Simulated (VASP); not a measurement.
The system is TlCu2S2 (Thalcusite).

```
CELL_PARAMETERS angstrom
-1.88855 1.88855 6.68955
1.88855 -1.88855 6.68955
1.88855 1.88855 -6.68955
ATOMIC_POSITIONS crystal
Tl 0.00000 0.00000 0.00000
Cu 0.25000 0.75000 0.50000
Cu 0.75000 0.25000 0.50000
S 0.64000 0.64000 0.00000
S 0.36000 0.36000 0.00000
```

Base run:

| Property | Result |
| --- | --- |
| Program | VASP 6.6.1 |
| Functional | AM05 |
| Potentials or basis | VASP PAW PBE potentials, release 64 (Tl_d, Cu, S) |
| Cutoff | 520 eV |
| k mesh | 7 × 7 × 7 |
| Occupations | fermi-dirac, width 0.05 eV |
| Spin | no spin polarisation |

Its results: pressure -4.1 GPa; largest force 1.002 eV/Å.

After a change of settings the same cell gave: pressure -4.8 GPa; largest force 0.932 eV/Å. Which change was it?
A. functional from AM05 to revPBE
B. functional from AM05 to PBEsol
C. functional from AM05 to BLYP
D. functional from AM05 to PW91

B.

Caveats: the PAW data sets were made with another functional, which shifts forces and pressure a little; the run has no spin polarisation.

Time and hardware: 9 timed runs behind this (inputs of 5 atoms) took 12 to 45 min of wall time each (median 13 min), on one MPI rank of Intel Xeon 6975P-C (Granite Rapids). Of these: PBEsol band structure, 12 min; AM05 band structure, 14 min. Each time covers all that its run computed. The hosts were shared, so the times are rough.
